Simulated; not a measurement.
## Li interstitial in BN

Level of theory: DFT PBE+D3(BJ), scalar-relativistic, plane waves, PAW. Settings: 420 eV cutoff, 2×2×2 k-mesh, shifted by half a step, Gaussian smearing of 0.01 eV, collinear spin in charge 0 alone.

Host crystal, relaxed:

```
B N
1.0
     1.25306    0.72345    3.29488
    -1.25306    0.72345    3.29488
     0.00000   -1.44691    3.29488
B N
1 1
Cartesian
  0.0000 0.0000 9.8817
  0.0000 0.0000 3.2890
```

Supercell of 32 atoms, rows in host cell vectors: -1 3 -1; -1 -1 3; 3 -1 -1. Atoms relax at the host's cell from a start displaced at random by 0.06 Å near the defect, so other minima may exist. The cell is small, so energies carry finite-size errors of tenths of an eV. The host's Kohn–Sham gap is 4.16 eV.

Starting moments were lost in some runs.

Defect: Li interstitial, charge 0.

Command:

```bash
dft run input.yaml --threads 4 --pin off --max-ram 10240MiB --backend cpu --events-out ev --progress --plain --runs-dir out
```

The input:

```yaml
crystal:
  lattice:
    - [-5.0122276282, 2.8938109704, 3.2948837601]
    - [0.0, -5.7876219408, 3.29488376]
    - [5.0122276282, 2.8938109704, 3.2948837601]
  atoms:
    - { symbol: B, position: [0.2496975441, 0.7496975441, 0.9996975441] }
    - { symbol: B, position: [0.4996975441, 0.4996975441, 0.9996975441] }
    - { symbol: B, position: [0.7496975441, 0.2496975441, 0.9996975441] }
    - { symbol: B, position: [0.9996975441, 0.7496975441, 0.2496975441] }
    - { symbol: B, position: [0.9996975441, 0.9996975441, 0.9996975441] }
    - { symbol: B, position: [0.2514015681, 0.5142061091, 0.2436145432], spin: 0.2 }
    - { symbol: B, position: [0.4996975441, 0.2496975441, 0.2496975441] }
    - { symbol: B, position: [0.7546634828, 0.7537333098, 0.504461116], spin: 0.2 }
    - { symbol: B, position: [0.7496975441, 0.9996975441, 0.2496975441] }
    - { symbol: B, position: [0.9996975441, 0.4996975441, 0.4996975441] }
    - { symbol: B, position: [0.2496975441, 0.2496975441, 0.4996975441] }
    - { symbol: B, position: [0.4996975441, 0.7496975441, 0.7496975441] }
    - { symbol: B, position: [0.4996975441, 0.9996975441, 0.4996975441] }
    - { symbol: B, position: [0.7496975441, 0.4996975441, 0.7496975441] }
    - { symbol: B, position: [0.9996975441, 0.2496975441, 0.7496975441] }
    - { symbol: B, position: [0.2496975441, 0.9996975441, 0.7496975441] }
    - { symbol: "N", position: [0.5827354559, 0.0827354559, 0.3327354559] }
    - { symbol: "N", position: [0.8327354559, 0.8327354559, 0.3327354559] }
    - { symbol: "N", position: [0.0827354559, 0.5827354559, 0.3327354559] }
    - { symbol: "N", position: [0.3327354559, 0.0827354559, 0.5827354559] }
    - { symbol: "N", position: [0.3352775713, 0.3371095145, 0.3545920145], spin: 0.2 }
    - { symbol: "N", position: [0.5677273268, 0.8423904307, 0.5761089321], spin: 0.2 }
    - { symbol: "N", position: [0.8327354559, 0.5827354559, 0.5827354559] }
    - { symbol: "N", position: [0.0827354559, 0.0827354559, 0.8327354559] }
    - { symbol: "N", position: [0.0827354559, 0.3327354559, 0.5827354559] }
    - { symbol: "N", position: [0.3327354559, 0.8327354559, 0.8327354559] }
    - { symbol: "N", position: [0.5827354559, 0.5827354559, 0.8327354559] }
    - { symbol: "N", position: [0.8327354559, 0.0827354559, 0.0827354559] }
    - { symbol: "N", position: [0.8327354559, 0.3327354559, 0.8327354559] }
    - { symbol: "N", position: [0.0827354559, 0.8327354559, 0.0827354559] }
    - { symbol: "N", position: [0.3327354559, 0.5827354559, 0.0827354559] }
    - { symbol: "N", position: [0.5827354559, 0.3327354559, 0.0827354559] }
    - { symbol: Li, position: [0.4974412697, 0.5838132795, 0.4151734859], spin: 0.2 }
  host:
    lattice:
      - [1.253056907, 0.7234527426, 3.2948837601]
      - [-1.253056907, 0.7234527426, 3.2948837601]
      - [0.0, -1.4469054852, 3.29488376]
    atoms:
      - { symbol: B, position: [0.9996975441, 0.9996975441, 0.9996975441] }
      - { symbol: "N", position: [0.3327354559, 0.3327354559, 0.3327354559] }
basis:
  ecutwfc: 420
  xc_grid: 2
kpoints:
  mp_grid: { grid: [2, 2, 2], shift: [0.5, 0.5, 0.5] }
hamiltonian:
  xc: pbe
  dispersion: d3bj
scf:
  occupations: { method: gaussian, width: 0.01 }
output:
  forces: true
  stress: false
  eigenvalues: true
  populations: true
  charged_corrections:
    defect_position: [0.5, 0.578125, 0.421875]
    epsilon: [[6.5997, 0.0, 0.0], [0.0, 6.5997, 0.0], [0.0, 0.0, 3.0904]]
  write_density: true
  write_potential: true
  elf: true
  volumetric_format: npy
magnetization:
  spin_polarized: true
relax:
  adjacent_minimum: "off"
  f_tol: 0.025
  max_steps: 45
```

From the output:

```
Warning: RAYON_NUM_THREADS=4 ignored (pool sized by the plan → 4); use --threads N
Crystal: 33 atoms, lattice volume = 286.743 Å³
Basis set: ecut = 420 eV, 5603 PW (Γ), exchange–correlation on 90×90×90 points (8 copies of the dense FFT grid, shifted against one another)
Bands: 99, of which v1, the nominal top of the filled ones, is band 66 counted from 1 (65 counted from 0)
Symmetry: 1 space group operations
Space group: P1 (ITA 1), of the structure as read, at distance tolerance 6.6e-5 Å
k-points: 4 of 8 (time reversal used)
relax step   1: F+E_penalty+E_count = -8883.93261685 eV  Δ(F+E_penalty+E_count) = +0.000e0 eV  max|allowed force component| = 7.536e0 eV/Å  Δτ_max = 0.0000 Å
relax step   2: F+E_penalty+E_count = -8885.18027518 eV  Δ(F+E_penalty+E_count) = -1.248e0 eV  max|allowed force component| = 3.161e0 eV/Å  Δτ_max = 0.1262 Å
relax step   3: F+E_penalty+E_count = -8885.69177097 eV  Δ(F+E_penalty+E_count) = -5.115e-1 eV  max|allowed force component| = 3.077e-1 eV/Å  Δτ_max = 0.2000 Å
relax step   4: F+E_penalty+E_count = -8885.73181542 eV  Δ(F+E_penalty+E_count) = -4.004e-2 eV  max|allowed force component| = 1.586e-1 eV/Å  Δτ_max = 0.1777 Å
relax step   5: F+E_penalty+E_count = -8885.74125261 eV  Δ(F+E_penalty+E_count) = -9.437e-3 eV  max|allowed force component| = 2.238e-1 eV/Å  Δτ_max = 0.0678 Å
relax step   6: F+E_penalty+E_count = -8885.74424521 eV  Δ(F+E_penalty+E_count) = -2.993e-3 eV  max|allowed force component| = 1.113e-1 eV/Å  Δτ_max = 0.0808 Å
relax step   7: F+E_penalty+E_count = -8885.74776220 eV  Δ(F+E_penalty+E_count) = -3.517e-3 eV  max|allowed force component| = 1.209e-1 eV/Å  Δτ_max = 0.0429 Å
relax step   8: F+E_penalty+E_count = -8885.75130748 eV  Δ(F+E_penalty+E_count) = -3.545e-3 eV  max|allowed force component| = 1.369e-1 eV/Å  Δτ_max = 0.0356 Å
relax step   9: F+E_penalty+E_count = -8885.75143691 eV  Δ(F+E_penalty+E_count) = -1.294e-4 eV  max|allowed force component| = 2.334e-1 eV/Å  Δτ_max = 0.1040 Å
relax step  10: F+E_penalty+E_count = -8885.76000342 eV  Δ(F+E_penalty+E_count) = -8.567e-3 eV  max|allowed force component| = 1.156e-1 eV/Å  Δτ_max = 0.0651 Å
relax step  11: F+E_penalty+E_count = -8885.76491649 eV  Δ(F+E_penalty+E_count) = -4.913e-3 eV  max|allowed force component| = 2.560e-1 eV/Å  Δτ_max = 0.1302 Å
relax step  12: F+E_penalty+E_count = -8885.77169919 eV  Δ(F+E_penalty+E_count) = -6.783e-3 eV  max|allowed force component| = 6.548e-2 eV/Å  Δτ_max = 0.0298 Å
relax step  13: F+E_penalty+E_count = -8885.77265424 eV  Δ(F+E_penalty+E_count) = -9.551e-4 eV  max|allowed force component| = 3.323e-2 eV/Å  Δτ_max = 0.0143 Å
relax step  14: F+E_penalty+E_count = -8885.77329886 eV  Δ(F+E_penalty+E_count) = -6.446e-4 eV  max|allowed force component| = 1.586e-2 eV/Å  Δτ_max = 0.0246 Å
relax step  15: F+E_penalty+E_count = -8885.77360097 eV  Δ(F+E_penalty+E_count) = -3.021e-4 eV  max|allowed force component| = 1.993e-2 eV/Å  Δτ_max = 0.0289 Å
relax step  16: F+E_penalty+E_count = -8885.77376194 eV  Δ(F+E_penalty+E_count) = -1.610e-4 eV  max|allowed force component| = 5.759e-3 eV/Å  Δτ_max = 0.0283 Å
SCF converged after 7 iterations
Free energy (F): -8885.773762 eV
E sigma→0 (E₀):  -8885.773762 eV
Fermi energy:    9.436575 eV
```

The relaxation gained 1.84 eV in 16 steps. The run took 85 s on 4 threads of Intel(R) Xeon(R) 6975P-C (Granite Rapids) (shared host), peak memory 0.94 GiB.